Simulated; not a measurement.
InRh, DFT, PBEsol, all-electron PAW with datasets made for the crystal, scalar-relativistic, run on 1 thread of Arm Neoverse V1 on a shared host.

The cell comes from COD entry 1539275, which wasn't checked; take it as a given geometry. The listed cell was then made from it by scaling, straining or moving an atom.

Command: `dft run input.yaml --threads 1 --pin off --max-ram 3072MiB --backend cpu --events-out ev --progress --plain --runs-dir out`

```yaml
crystal:
  lattice:
    - [3.196, 0.0, 0.0]
    - [0.0, 3.196, 0.0]
    - [0.0, 0.0, 3.22796]
  atoms:
    - { symbol: In, position: [0.5, 0.5, 0.5] }
    - { symbol: Rh, position: [0.0, 0.0, 0.0] }
kpoints:
  mp_grid: { grid: [10, 10, 10] }
scf:
  occupations: { method: fermi_dirac, width: 0.03 }
hamiltonian:
  xc: pbesol
  pseudopotentials: { kind: all_electron, datasets: crystal }
output:
  forces: true
  stress: true
  eigenvalues: true
  efg: { contact_densities: true }
```

Problem. How large is the problem that the program sets up?

Solution. 126 irreducible k-points, 305 plane waves at Γ, 24 bands.

Problem. About how long does it take, and how much memory does it use?

Solution. 27 s of wall time for 12 SCF iterations, with a peak of 0.75 GiB. Times on shared machines scatter by tens of per cent.

Problem. And the same cell and mesh by PAW (frozen-core files), asked for forces, stress, eigenvalues, efg, on the same hardware?

Solution. 5.9 s, peak memory 0.41 GiB.
